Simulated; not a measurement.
# Run record: phonons of ZrB (Fm-3m)

Computed with PBEsol, all-electron LAPW, scalar-relativistic; not a measurement.

Cell and atoms were relaxed beforehand by PAW with this functional.

The structure is one entry of a database and needn't be the stable phase.

Command:

```sh
dft run input.yaml --threads 2 --pin off --max-ram 6144MiB --backend cpu --events-out ev --progress --plain --runs-dir out
```

Input file:

```yaml
crystal:
  lattice:
    - [0.0, 2.43161343376, 2.43161343376]
    - [2.43161343376, 0.0, 2.43161343376]
    - [2.43161343376, 2.43161343376, 0.0]
  atoms:
    - { symbol: Zr, position: [0.0, 0.0, 0.0] }
    - { symbol: B, position: [0.5, 0.5, 0.5] }
kpoints:
  mp_grid: { grid: [12, 12, 12] }
scf:
  occupations: { method: fermi_dirac, width: 0.1 }
hamiltonian:
  xc: pbesol
  pseudopotentials: { kind: all_electron, lapw: { basis_error: 0.001 } }
phonons:
  qmesh: [2, 2, 2]
  qpath:
    path:
      - [0.0, 0.0, 0.0]
      - [0.5, 0.0, 0.5]
      - [0.625, 0.25, 0.625]
      - [0.375, 0.375, 0.75]
      - [0.0, 0.0, 0.0]
      - [0.5, 0.5, 0.5]
      - [0.5, 0.25, 0.75]
      - [0.5, 0.0, 0.5]
    npoints: 6
  temperatures: { t_min: 0, t_max: 1000, t_step: 100 }
```

Output (shortened where marked):

```
Warning: RAYON_NUM_THREADS=2 ignored (pool sized by the plan → 2); use --threads N
LAPW: plane waves up to 7.876 Å⁻¹, error target 1.0e-3 eV per atom; small_component_spin mean_spin; B in spheres of 0.993 Å, 5 of its electrons in bands, Dirac shells []; Zr in spheres of 1.365 Å, 28 of its electrons in bands, ...
Engine: dft, aarch64-unknown-linux-gnu
Pseudopotentials: kind: all_electron
Pseudopotential: Zr, LAPW, valence charge 28, lapw/all_electron/scalar/gaussian/Zr, Koelling and Harmon's equation, gaussian nucleus
Pseudopotential: B, LAPW, valence charge 5, lapw/all_electron/scalar/gaussian/B, Koelling and Harmon's equation, gaussian nucleus
Functional definition: PBEsol
  exchange = pbesol_x
  correlation = pbesol_c
Crystal: 4 atoms, lattice volume = 57.510 Å³
Basis set: ecut = 236.32160201193457 eV, 489 PW (Γ), FFT grids on a1, a2, −a1+a2+a3, exchange–correlation at level 2
Bands: 42, of which v1, the nominal top of the filled ones, is band 33 counted from 1 (32 counted from 0)
Symmetry: 32 space group operations
k-points: 100 of 864
Non-local potential: Zr, projectors of the file, none
Non-local potential: B, projectors of the file, none
Initial density: superposition of atomic densities (chi_scale 0.1, normalization cell, long waves kept (reshape's long-wave potential 0.00 eV rms))
Initial wavefunctions: plane waves of lowest kinetic energy (no species holds an atomic orbital)
Functional: x = pbesol(κ = 0.804, μ = 0.12345679012345678), c = pbesol(β = 0.046)
iter 1 solved again at ethr=5.79e-3 eV; its pass at ethr=1.00e-1 eV (dr2=3.82e0 eV) is discarded
SCF iter   1: F=—  HF=-197092.839549 eV  |F-HF|=—  |Δ(HF+E_count)|=         —  Δρ=6.48e-2  dr2=3.82e0  ethr=5.79e-3  ⟨swp⟩=2.0  Hψ=26486  notcnv=0
preconditioner: auto → Kerker (q_TF=auto, 2.792 Å⁻¹)  [metal: Δε(μ)=0.090 eV  Ē_g=17.691 eV  σ=0.100 eV  W_gap=0.22  n_scr=20 (ndim 8)  ℏωp=25.0 eV  f_vac=0.000  D(μ)=2.39/eV (n_scr^D=20)]
[... 82 lines left out ...]
SCF converged after 10 iterations
Free energy (F): -197091.398169 eV
Harris-Foulkes:  -197091.398169 eV  (|F-HF|=0.00e0)
Internal energy: -197091.324576 eV  (E = F + TS)
E sigma→0 (E₀):  -197091.361373 eV
Entropy (-TS):   -0.073593 eV (-18.398 meV/atom)
Fermi energy:    13.942476 eV
--- Per-component energies (eV) ---
  E_band       = -7353.598270
  E_kinetic    = 203508.357117
  E_xc         = -6324.456644
  E_electrostatic = -394275.225049  (all electrons and nuclei)
  E_smearing   = -0.073593  (= −TS)
  E_closure    = 0.000000  (closes the sum)
  Σ components = -197091.398169   (vs F -197091.398169, Δ=0.00e0)
  Basis errors (estimates in eV, not in F): energy 4.0e-4 per atom: plane waves 3.7e-4 (2.1e-4 summed), levels above the bands 8.7e-28, relativity 8.5e-9, radial functions 3.1e-5, core shells 1.4e-6; eigenvalues (radial functions ...
--- Forces (eV/Å), atoms counted from 1 ---
  atom   1  Zr     0.00000000    -0.00000000     0.00000000
  atom   2  B      0.00000000    -0.00000000     0.00000000
  atom   3  Zr     0.00000000    -0.00000000    -0.00000000
  atom   4  B      0.00000000    -0.00000000    -0.00000000
  max |Σ_I F_I| component: 4.00e-30 eV/Å
--- Phonons: 4 displaced members + 2 references (amplitude of the first 0.01 Å, Σ member SCF iterations 31) ---
  ASR residual: 1.101e-3 → 0.000e0 eV/Å²; symmetrization residual: 1.211e-3 eV/Å²
  largest component of a force at the reference: 4.3e-30 eV/Å
  ASR residual per site (eV/Å²): 2.99e-4 1.10e-3
  Γ frequencies (cm⁻¹): 0.00 0.00 0.00 445.08 445.08 445.08
--- Phonons (by wavevector): 3 wavevectors in 2 supercells ---
  supercell 1 (2 cells, vectors [1, 0, 0], [0, 1, -1], [0, 0, 2] in multiples of the cell's): 2 displaced members by 0.01 Å; free energy -197091.398169 eV; taken off its force constants: by the sum rule 2.9e-4, by the ...
  symmetry images taken by strict's conditions (phonons.symmetry_images: auto; settled by no image being taken that strict refuses)
  supercell 2 (2 cells, vectors [1, 0, 0], [0, 1, 0], [0, 0, 2] in multiples of the cell's): 2 displaced members by 0.01 Å; free energy -197091.398169 eV; taken off its force constants: by the sum rule 1.1e-3, by the ...
  symmetry images taken by strict's conditions (phonons.symmetry_images: auto; settled by no image being taken that strict refuses)
  q = [0.0000, 0.0000, 0.0000] (star 1, supercell 1; hermiticity 1.34e-50, symmetrization 7.20e-5): -0.00 0.00 0.00 445.08 445.08 445.08
  q = [0.0000, 0.0000, -0.5000] (star 4, supercell 2; hermiticity 8.40e-17, symmetrization 5.19e-16): 199.37 199.37 202.88 427.39 427.39 477.96
  q = [0.0000, -0.5000, -0.5000] (star 3, supercell 1; hermiticity 1.22e-16, symmetrization 5.57e-16): 155.90 155.90 217.17 443.35 443.35 533.52
  joined force constants: q→R imaginary residual 2.64e-17
  density of states and harmonic sums: on the 22×22×22 q-mesh, interpolated from the force constants of a 2×2×2 supercell (no non-analytic term)
  largest difference from the sums on the solved wave vectors: F 6.59e-2 eV, S 9.82e-5 and C_V 3.23e-5 eV/K
```

The calculation finished and met its thresholds.

### Harmonic thermodynamics

Harmonic phonons of a crystal by Kohn-Sham DFT at the given cell, standard atomic masses, acoustic sum rule imposed; negative wavenumbers are unstable modes; sums over wave vectors interpolated from the q mesh.

```
Zero point energy : 58.75 meV/atom
```

```csv
temperature (K),phonon heat capacity (k_B/atom),phonon entropy (k_B/atom),phonon free energy (meV/atom)
100,0.9964,0.5113,57.44
200,1.967,1.534,48.61
300,2.433,2.432,31.39
400,2.653,3.166,7.16
500,2.769,3.772,-22.81
600,2.836,4.283,-57.57
700,2.878,4.724,-96.43
800,2.905,5.11,-138.8
900,2.925,5.453,-184.4
1000,2.939,5.762,-232.7
```

Zone-centre phonons:

Optical zone-centre levels upwards with Mulliken labels, activity, and the element with most of the kinetic energy.

* Point group: m-3m

```
number  phonon wavenumber (cm⁻¹)  label  infrared  raman  lead element
     1                     445.1    T1u       yes     no             B
```

### Phonons on the q mesh

One row a degenerate set, branches counted upwards.

* Unstable phonons: no

```
point  q a (r.l.u.)  q b (r.l.u.)  q c (r.l.u.)  branch  phonon wavenumber (cm⁻¹)  degeneracy
Gamma             0             0             0       4                     445.1           3
    L           0.5             0             0       1                     199.4           2
    L           0.5             0             0       3                     202.9           1
    L           0.5             0             0       4                     427.4           2
    L           0.5             0             0       6                       478           1
    X           0.5           0.5             0       1                     155.9           2
    X           0.5           0.5             0       3                     217.2           1
    X           0.5           0.5             0       4                     443.4           2
    X           0.5           0.5             0       6                     533.5           1
```

Caveats: responses of metals move with mesh and smearing; coarse q mesh; activity by symmetry alone, a metal screens infrared modes.

Cost: 6.1 min on 2 threads of Arm Neoverse V2, with other jobs on the host, peak memory 1 GiB.
